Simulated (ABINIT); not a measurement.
# Cu3Sn (Fm-3m) in ABINIT: optical spectrum with LDA

Aim: the optical spectrum of Cu3Sn with LDA.

Everything below comes from runs of ABINIT 10.8.3 (patched build). Logs are shortened: lines on timing, memory, paths and dates and some standing lists are left out, and cuts for length are marked. The log counts tension as positive stress, the text compression.

**1. The cell of the first run**

The structure is cubic, space group Fm-3m (No. 225). Conventional cell: a = 6.326 Å, b = 6.326 Å, c = 6.326 Å, α = 90.00°, β = 90.00°, γ = 90.00°. Around Sn (site symmetry m-3m) lie 8 Cu at 2.74 Å. Cu (site symmetry -43m) is surrounded by 4 Sn at 2.74 Å and 4 Cu at 2.74 Å. Around Cu (site symmetry m-3m) lie 8 Cu at 2.74 Å.

The cell comes from a database or a generator and needn't be the stable form of this composition.

**2. Optical spectrum, LDA (volume scaled by 1.08)**

Input file run.abi:

```
# Datasets
ndtset 3

# Pseudopotentials
pp_dirpath "./"
pseudos "Sn.hgh, Cu.hgh"

# Structure
acell 4.4733542938 4.4733542938 4.4733542938 Angstrom
rprim
     0.0000000000     0.7071067812     0.7071067812
     0.7071067812     0.0000000000     0.7071067812
     0.7071067812     0.7071067812     0.0000000000
ntypat 2
znucl 50 29
natom 4
typat 1 2 2 2
chkprim 0
chksymtnons 0
tolsym 1.0e-6
xred
            0.0            0.0            0.0
            1/4            1/4            1/4
            3/4            3/4            3/4
            1/2            1/2            1/2

# Plane-wave basis
ecut 14.0

# k points
ngkpt 8 8 8
nshiftk 4
shiftk
     0.5000000000     0.5000000000     0.5000000000
     0.5000000000     0.0000000000     0.0000000000
     0.0000000000     0.5000000000     0.0000000000
     0.0000000000     0.0000000000     0.5000000000
istwfk *1

# Exchange and correlation
ixc 7

# Bands and occupations
occopt 4
tsmear 0.2 eV

# SCF cycle
nstep 80

# Output
iomode 3
prteig 0
prtebands 0

# Dataset 1: ground state
nband1 8
tolvrs1 1.0e-12
prtden1 1
prtwf1 0
kptopt1 1

# Dataset 2: empty bands at fixed density
iscf2 -3
getden2 1
nband2 16
nbdbuf2 4
tolwfr2 1.0e-12
nstep2 120
prtden2 0
kptopt2 1

# Dataset 3: wave functions and velocity matrix elements in the full zone
optdriver3 8
wfk_task3 "wfk_optics_fullbz"
getwfk3 2
nband3 12
kptopt3 1
prtevk3 1
inclvkb3 2
```

Input file optic.abi:

```
&FILES
 ddkfile_1 = 'runo_DS3_1_EVK.nc',
 ddkfile_2 = 'runo_DS3_2_EVK.nc',
 ddkfile_3 = 'runo_DS3_3_EVK.nc',
 wfkfile = 'runo_DS3_WFK.nc'
/
&PARAMETERS
 broadening = 0.003675,
 domega = 0.002,
 maxomega = 0.8,
 scissor = 0.000000,
 tolerance = 0.002
/
&COMPUTATIONS
 num_lin_comp = 1,
 lin_comp = 11,
 num_nonlin_comp = 0
/
```

Potentials or basis: HGH LDA.

Run with:

```bash
> abinit run.abi > log 2>&1
> optic optic.abi > optic.log 2>&1
```

run.abo:

```text
.Version 10.8.3 of ABINIT
 DATASET    1 : space group Fm -3 m (#225); Bravais cF (face-center cubic)
================================================================================
 Values of the parameters that define the memory need for DATASET  1.
     intxc =       0    ionmov =       0      iscf =       7    lmnmax =       6
     lnmax =       6     mgfft =      30  mpssoang =       3    mqgrid =    3001
     natom =       4  nloc_mem =       1    nspden =       1   nspinor =       1
    nsppol =       1      nsym =      48    n1xccc =       0    ntypat =       2
    occopt =       4   xclevel =       1
       mpw =        1077          nfft =       27000          nkpt =          60
================================================================================
================================================================================
[... 13 lines left out ...]
 DATASET    3 : space group Fm -3 m (#225); Bravais cF (face-center cubic)
================================================================================
 Values of the parameters that define the memory need for DATASET  3.
     intxc =       0    ionmov =       0      iscf =       7    lmnmax =       6
     lnmax =       6     mgfft =      30  mpssoang =       3    mqgrid =    3001
     natom =       4  nloc_mem =       1    nspden =       1   nspinor =       1
    nsppol =       1      nsym =      48    n1xccc =       0    ntypat =       2
    occopt =       4   xclevel =       1
       mpw =        1077          nfft =       27000          nkpt =          60
================================================================================
================================================================================

--------------------------------------------------------------------------------
------------- Echo of variables that govern the present computation ------------
--------------------------------------------------------------------------------
 -outvars: echo values of preprocessed input variables --------
            acell      8.4534144794E+00  8.4534144794E+00  8.4534144794E+00 Bohr
              amu      1.18710000E+02  6.35460000E+01
          chkprim           0
      chksymtnons           0
             ecut      1.40000000E+01 Hartree
           getden1          0
           getden2          1
           getden3          0
           getwfk1          0
           getwfk2          0
           getwfk3          2
             iscf1          7
             iscf2         -3
             iscf3          7
              ixc           7
           jdtset        1    2    3
                       outvar_i_n : Printing only first  50 k-points.
         kptrlatt        8   -8    8     -8    8    8     -8   -8    8
          kptrlen      9.56394672E+01
            natom           4
            nband1          8
            nband2         16
            nband3         12
           nbdbuf1          0
           nbdbuf2          4
           nbdbuf3          0
           ndtset           3
            ngfft          30      30      30
             nkpt          60
            nstep1         80
            nstep2        120
            nstep3         80
             nsym          48
           ntypat           2
                       prtocc : prtvol=0, do not print more k-points.
                       prtocc : prtvol=0, do not print more k-points.
                       prtocc : prtvol=0, do not print more k-points.
           occopt           4
        optdriver1          0
        optdriver2          0
        optdriver3          8
           prtden1          1
           prtden2          0
           prtden3          1
        prtebands           0
           prteig           0
           prtevk1          0
           prtevk2          0
           prtevk3          1
            prtwf1          0
            prtwf2          1
            prtwf3          1
            rprim      0.0000000000E+00  7.0710678120E-01  7.0710678120E-01
                       7.0710678120E-01  0.0000000000E+00  7.0710678120E-01
                       7.0710678120E-01  7.0710678120E-01  0.0000000000E+00
           shiftk      5.00000000E-01  5.00000000E-01  5.00000000E-01
          spgroup         225
           tolsym      1.00000000E-06
           tolvrs1     1.00000000E-12
           tolvrs2     0.00000000E+00
           tolvrs3     0.00000000E+00
           tolwfr1     0.00000000E+00
           tolwfr2     1.00000000E-12
           tolwfr3     0.00000000E+00
           tsmear      7.34986444E-03 Hartree
            typat      1  2  2  2
         wfk_task1          0
         wfk_task2          0
         wfk_task3          7
                       outvars : Printing only first  50 k-points.
           xangst      0.0000000000E+00  0.0000000000E+00  0.0000000000E+00
[... 232 lines left out ...]
         ecut(hartree)=     14.000   => boxcut(ratio)=   2.10932
--------------------------------------------------------------------------------

================================================================================

--- !BeginCycle
iteration_state: {dtset: 2, }
solver: {iscf: -3, nstep: 120, nline: 4, wfoptalg: 0, }
tolerances: {tolwfr: 1.00E-12, }
...

     iter   Etot(hartree)      deltaE(h)  residm     vres2
 Non-SCF case, kpt    1 ( -0.06250 -0.12500  0.00000), residuals and eigenvalues=
  6.85E-13  4.85E-13  1.65E-13  5.21E-13  2.05E-13  3.78E-13  9.15E-13  1.48E-13
  2.25E-13  8.21E-13  3.47E-13  3.27E-13  7.69E-13  4.38E-13  6.04E-13  2.31E-06
 -3.6716E-01 -3.3577E-02 -1.7532E-03  9.4777E-03  9.2371E-02  1.0759E-01
  1.4064E-01  1.4481E-01  1.6099E-01  2.1398E-01  2.2623E-01  2.4982E-01
  2.9500E-01  3.4051E-01  4.6318E-01  6.9377E-01
 prteigrs : prtvol=0 or 1, do not print more k-points.

--- !ResultsGS
iteration_state: {dtset: 2, }
comment   : Summary of ground state results
lattice_vectors:
- [  0.0000000,   5.9774667,   5.9774667, ]
- [  5.9774667,   0.0000000,   5.9774667, ]
- [  5.9774667,   5.9774667,   0.0000000, ]
lattice_lengths: [   8.45341,    8.45341,    8.45341, ]
lattice_angles: [ 60.000,  60.000,  60.000, ] # degrees, (23, 13, 12)
lattice_volume:   4.2715106E+02
convergence: {deltae:  0.000E+00, res2:  0.000E+00, residm:  9.964E-13, diffor:  0.000E+00, }
etotal    :  -5.16574115E+00
entropy   :   0.00000000E+00
fermie    :  -4.51505076E-02
cartesian_stress_tensor: null
pressure_GPa: null
xred      :
- [  0.0000E+00,   0.0000E+00,   0.0000E+00, Sn]
- [  2.5000E-01,   2.5000E-01,   2.5000E-01, Cu]
- [  7.5000E-01,   7.5000E-01,   7.5000E-01, Cu]
- [  5.0000E-01,   5.0000E-01,   5.0000E-01, Cu]
cartesian_forces: null
force_length_stats: {min: null, max: null, mean: null, }
...

 Integrated electronic density in atomic spheres:
 ------------------------------------------------
 Atom  Sphere_radius  Integrated_density
    1        2.00000          0.91425601
    2        2.00000          0.32768866
    3        2.00000          0.32768866
    4        2.00000          0.29145421
================================================================================

 ----iterations are completed or convergence reached----

 Mean square residual over all n,k,spin=   38.656E-14; max=  99.637E-14
 reduced coordinates (array xred) for    4 atoms
       0.000000000000      0.000000000000      0.000000000000
       0.250000000000      0.250000000000      0.250000000000
       0.750000000000      0.750000000000      0.750000000000
       0.500000000000      0.500000000000      0.500000000000

 cartesian coordinates (angstrom) at end:
    1      0.00000000000000     0.00000000000000     0.00000000000000
    2      1.58156957792806     1.58156957792806     1.58156957792806
    3      4.74470873378418     4.74470873378418     4.74470873378418
    4      3.16313915585612     3.16313915585612     3.16313915585612
 length scales=  8.453414479436  8.453414479436  8.453414479436 bohr
              =  4.473354293800  4.473354293800  4.473354293800 angstroms
 Eigenvalues (hartree) for nkpt=  60  k points:
 kpt#   1, nband= 16, wtk=  0.01172, kpt= -0.0625 -0.1250  0.0000 (reduced coord)
  -0.36716   -0.03358   -0.00175    0.00948    0.09237    0.10759    0.14064    0.14481
   0.16099    0.21398    0.22623    0.24982    0.29500    0.34051    0.46318    0.69377
      occupation numbers for kpt#   1
   2.00000    0.00424    0.00000    0.00000    0.00000    0.00000    0.00000    0.00000
   0.00000    0.00000    0.00000    0.00000    0.00000    0.00000    0.00000    0.00000
 prteigrs : prtvol=0 or 1, do not print more k-points.

--- !EnergyTerms
iteration_state     : {dtset: 2, }
comment             : Components of total free energy in Hartree
kinetic             :  1.67239816978734E+00
hartree             :  1.12237268161898E-01
xc                  : -1.65672488745527E+00
Ewald energy        : -4.76993153327064E+00
psp_core            :  5.18202927778002E-01
local_psp           : -3.94340869267094E-01
non_local_psp       : -6.47554238878962E-01
internal            : -5.16571316314473E+00
'-kT*entropy'       : -2.79438376467630E-05
total_energy        : -5.16574110698238E+00
...

--- !EnergyTermsDC
iteration_state     : {dtset: 2, }
comment             : '"Double-counting" decomposition of free energy'
band_energy         : -1.30261132919387E+00
Ewald energy        : -4.76993153327064E+00
psp_core            :  5.18202927778002E-01
xc_dc               :  3.88626728436817E-01
internal            : -5.16571320624969E+00
'-kT*entropy'       : -2.79438376467630E-05
total_energy_dc     : -5.16574115008734E+00
...

================================================================================
== DATASET  3 ==================================================================

--- !DatasetInfo
iteration_state: {dtset: 3, }
dimensions: {natom: 4, nkpt: 60, mband: 12, nsppol: 1, nspinor: 1, nspden: 1, mpw: 1077, }
cutoff_energies: {ecut:  14.0, pawecutdg:  -1.0, }
electrons: {nelect:   7.00000000E+00, charge:   0.00000000E+00, occopt:   4.00000000E+00, tsmear:   7.34986444E-03, }
meta: {optdriver: 8, wfk_task: 7, }
...

 mkfilename : getwfk/=0, take file _WFK from output of DATASET   2.

 Exchange-correlation functional for the present dataset will be:
  LDA: Perdew-Wang 92 LSD fit to Ceperley-Alder data - ixc=7
  J.P.Perdew and Y.Wang, PRB 45, 13244 (1992)

--------------------------------------------------------------------------------

 Computation of velocity matrix elements (DDK)

 Parameters extracted from the Abinit header:
    ecut:     14.0
    nkpt:    2048
    mband:   16
    nsppol:  1
    nspinor: 1
    useylm:  0
    inclvkb: 2
    bmin: 1, bmax: 16
    Computing diagonal and off-diagonal matrix elements
    Between band index bmin: 1, bmax: 16

== END DATASET(S) ==============================================================
================================================================================

 -outvars: echo values of variables after computation  --------
            acell      8.4534144794E+00  8.4534144794E+00  8.4534144794E+00 Bohr
           etotal1    -5.1657411501E+00
           etotal2    -5.1657411501E+00
           etotal3     0.0000000000E+00
            fcart1    -0.0000000000E+00 -0.0000000000E+00 -0.0000000000E+00
                      -0.0000000000E+00 -0.0000000000E+00 -0.0000000000E+00
                      -0.0000000000E+00 -0.0000000000E+00 -0.0000000000E+00
                      -0.0000000000E+00 -0.0000000000E+00 -0.0000000000E+00
            fcart3     0.0000000000E+00  0.0000000000E+00  0.0000000000E+00
                       0.0000000000E+00  0.0000000000E+00  0.0000000000E+00
                       0.0000000000E+00  0.0000000000E+00  0.0000000000E+00
                       0.0000000000E+00  0.0000000000E+00  0.0000000000E+00
            rprim      0.0000000000E+00  7.0710678120E-01  7.0710678120E-01
                       7.0710678120E-01  0.0000000000E+00  7.0710678120E-01
                       7.0710678120E-01  7.0710678120E-01  0.0000000000E+00
           strten1     2.1610134547E-03  2.1610134547E-03  2.1610134547E-03
                       0.0000000000E+00  0.0000000000E+00  0.0000000000E+00
           strten3     0.0000000000E+00  0.0000000000E+00  0.0000000000E+00
                       0.0000000000E+00  0.0000000000E+00  0.0000000000E+00
           xangst      0.0000000000E+00  0.0000000000E+00  0.0000000000E+00
                       1.5815695779E+00  1.5815695779E+00  1.5815695779E+00
                       4.7447087338E+00  4.7447087338E+00  4.7447087338E+00
                       3.1631391559E+00  3.1631391559E+00  3.1631391559E+00
             xred      0.0000000000E+00  0.0000000000E+00  0.0000000000E+00
                       2.5000000000E-01  2.5000000000E-01  2.5000000000E-01
                       7.5000000000E-01  7.5000000000E-01  7.5000000000E-01
                       5.0000000000E-01  5.0000000000E-01  5.0000000000E-01
 Calculation completed.
```

Wall time 62 s (1 thread of AMD EPYC 7R32 (Zen 2), shared host); peak memory 0.68 GiB.

Results:

| Property | Result |
| --- | --- |
| Free energy | -140.5670 eV |
| Pressure | -63.6 GPa |

Dielectric function (mean over the directions given):
```
energy (eV)  real part  imaginary part
       0.33      25.41           45.88
       0.76      18.19           20.78
       1.31      27.63           22.37
       1.74       0.56           53.42
       2.29       3.50           20.05
       2.83     -17.52           14.57
       3.27     -11.84            7.86
       3.81      -5.61            3.92
       4.25      -4.30            4.72
       4.79      -5.00            3.33
       5.33      -3.58            1.34
       5.77      -2.42            1.15
       6.31      -1.90            1.14
       6.75      -1.59            0.95
       7.29      -1.42            0.63
       7.84      -0.99            0.56
       8.27      -0.78            0.45
       8.82      -0.71            0.51
       9.36      -0.56            0.27
       9.80      -0.34            0.24
      10.34      -0.22            0.23
      10.78      -0.16            0.18
      11.32      -0.01            0.14
      11.86       0.09            0.12
      12.30       0.16            0.10
      12.84       0.22            0.09
      13.28       0.27            0.09
      13.82       0.35            0.07
      14.37       0.39            0.08
      14.80       0.41            0.06
      15.35       0.47            0.04
      15.89       0.51            0.06
      16.33       0.52            0.05
      16.87       0.56            0.05
      17.31       0.57            0.06
      17.85       0.59            0.03
      18.39       0.61            0.03
      18.83       0.64            0.02
      19.38       0.65            0.02
      19.92       0.67            0.01
```

Caveat: the intraband (Drude) term is left out; spectra need much finer meshes, so this one isn't converged; independent-particle spectra lack excitons; HGH potentials are hard and often keep d shells in the core, so these values are rough.
